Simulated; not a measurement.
ThSi2 under changes of volume

One of the cells (19.732 Å³/atom); the others are scaled copies at fixed shape and fractional positions:

```
Th Si
1.0
     4.01139    0.00000    0.00000
    -2.00570    3.47397    0.00000
     0.00000    0.00000    4.24795
Th Si
1 2
Cartesian
  0.0000 0.0000 0.0000
  2.0057 1.1580 2.1240
  0.0000 2.3160 2.1240
```

- Program: an electronic-structure code
- Functional: PBEsol
- Potentials or basis: built-in PAW
- Cutoff: 420 eV (not typed: the program's choice for these potentials)
- k mesh: 8 × 8 × 6
- Occupations: fermi-dirac, width 0.05 eV
- Spin: no spin polarisation

| volume (Å³/atom) | energy over the lowest point (meV/atom) | pressure (GPa) |
| --- | --- | --- |
| 18.572 | 36.05 | 9.6 |
| 18.959 | 16.95 | 6.4 |
| 19.345 | ? | ? |
| 19.732 | 0.00 | 0.9 |
| 20.119 | 0.56 | -1.3 |
| 20.506 | 6.32 | -3.4 |

Problem. What does the run at 19.345 Å³/atom give?

Solution. Energy over the lowest point 5.19 meV/atom; pressure 3.5 GPa.

Worked out: A Birch-Murnaghan fit of order 3 (a polynomial in V^(-2/3)) to the other rows has its minimum at 19.88 Å³/atom with B0 = V·E''(V) = 118 GPa and B' = 5.0 at fixed shape and positions, which overstates the stiffness. It gives 5.23 meV/atom at 19.345 Å³/atom, against the run's 5.19, and -dE/dV = 3.5 GPa, against 3.5.

Energies are extrapolated to zero smearing.

Caveats: the PAW data sets come from PBE, with cores solved anew for the run's functional, which leaves a small shift of forces and pressure.

Time and hardware: 6 timed runs behind this (PBEsol single point; inputs of 3 atoms) took 1.3 to 1.8 s of wall time each (median 1.8 s), on 2 threads of Arm Neoverse V1. Launch command: `dft run input.yaml --threads 2 --pin off --max-ram 5632MiB --backend cpu --events-out ev --progress --plain --runs-dir out`. The hosts were shared, so the times are rough. The program was a development build.
